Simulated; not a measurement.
Here is a calculation.

input.yaml

```yaml
crystal:
  lattice:
    - [2.97, 0.0, 0.0]
    - [-1.485, 2.5720954492, 0.0]
    - [0.0, 0.0, 3.07]
  atoms:
    - { symbol: Cr, position: [0.0, 0.0, 0.0], spin: 3.0 }
    - { symbol: B, position: [0.6666666667, 0.3333333333, 0.5] }
    - { symbol: B, position: [0.3333333333, 0.6666666667, 0.5] }
hamiltonian:
  xc: pbe
  pseudopotentials: { kind: paw }
magnetization:
  spin_polarized: true
  initial_magnetization: 3.0
  spin_locking: { lock_magnetization: hard }
kpoints:
  mp_grid: { grid: [9, 9, 7] }
scf:
  occupations: { method: fermi_dirac, width: 0.05 }
  lower_state_search: "off"
output:
  forces: true
  stress: true
  eigenvalues: true
  write_density: true
  write_potential: true
  elf: true
  volumetric_format: npy
```

Potentials or basis: built-in PAW.

Run with:

```sh
$ dft run input.yaml --threads 2 --pin off --max-ram 5632MiB --backend cpu --events-out ev --progress --plain --runs-dir out
```

**Question.** Predict the pressure.

**Answer.** 19.2 GPa.

Stress tensor (GPa, compression positive):
```
18.82  0.00  0.00
 0.00 18.82  0.00
 0.00  0.00 19.82
```

Caveat: the total moment is fixed, so each spin has its own Fermi level; a cell with one magnetic atom can't hold antiferromagnetic order, which such compounds often take; the thresholds are loose for stress.

Timing: the PBE single point behind this (3 atoms in its input) took 2.1 s (wall time) on 2 threads of Arm Neoverse V2, with a peak memory of 0.29 GiB. The host was shared, so the time is rough. The program was a development build.
